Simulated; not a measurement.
Crystal: InBi.

```
CELL_PARAMETERS angstrom
4.95890 0.00000 0.00000
0.00000 4.95890 0.00000
0.00000 0.00000 4.83960
ATOMIC_POSITIONS crystal
Bi 0.50000 0.00000 0.60820
Bi 0.00000 0.50000 0.39180
In 0.50000 0.50000 0.00000
In 0.00000 0.00000 0.00000
```

| Quantity | Value |
| --- | --- |
| Program | unnamed code |
| Task | relaxation of cell and atoms |
| Functional | PBE |
| Potentials or basis | built-in PAW |
| Cutoff | 420 eV (not typed: the program's choice for these potentials) |
| k mesh | 6 × 6 × 6 |
| Occupations | fermi-dirac, width 0.05 eV |
| Spin | no spin polarisation |

At the start: volume 29.75 Å³/atom.

Problem. How do energy, volume and symmetry change on relaxing?

Solution. It ends after 5 steps and the volume is 31.13 Å³/atom (+4.6 %); space group P4/nmm (No. 129, to 0.05 Å).

Step by step:
| step | energy change (eV) | largest force (eV/Å) | volume (Å³) |
| --- | --- | --- | --- |
| 1 | 0.0000 | 0.1238 | 119.01 |
| 2 | -0.0267 | 0.0867 | 125.43 |
| 3 | -0.0306 | 0.0299 | 124.27 |
| 4 | -0.0316 | 0.0067 | 124.51 |
| 5 | -0.0328 | 0.0068 | 124.51 |

Final structure:
```cif
data_structure
_symmetry_space_group_name_H-M 'P 1'
_symmetry_Int_Tables_number 1
_cell_length_a 4.9931
_cell_length_b 4.9931
_cell_length_c 4.9943
_cell_angle_alpha 90.000
_cell_angle_beta 90.000
_cell_angle_gamma 90.000
_cell_volume 124.51
loop_
_atom_site_label
_atom_site_type_symbol
_atom_site_fract_x
_atom_site_fract_y
_atom_site_fract_z
_atom_site_occupancy
Bi1 Bi 0.50000 0.00000 0.61197 1
Bi2 Bi 0.00000 0.50000 0.38803 1
In1 In 0.50000 0.50000 0.00000 1
In2 In 0.00000 0.00000 0.00000 1
```

Caveat: the plane-wave basis is chosen anew once the cell has moved, so the energies of steps on either side of that aren't comparable.

Run time: the PBE cell relaxation behind this (4 atoms in its input) needed 5.8 s on 2 threads of AMD EPYC 9R45 (Zen 5), with a peak memory of 0.63 GiB. The command was `dft run input.yaml --threads 2 --pin off --max-ram 5632MiB --backend cpu --events-out ev --progress --plain --runs-dir out`. The host was shared with other jobs. The program was a development build.
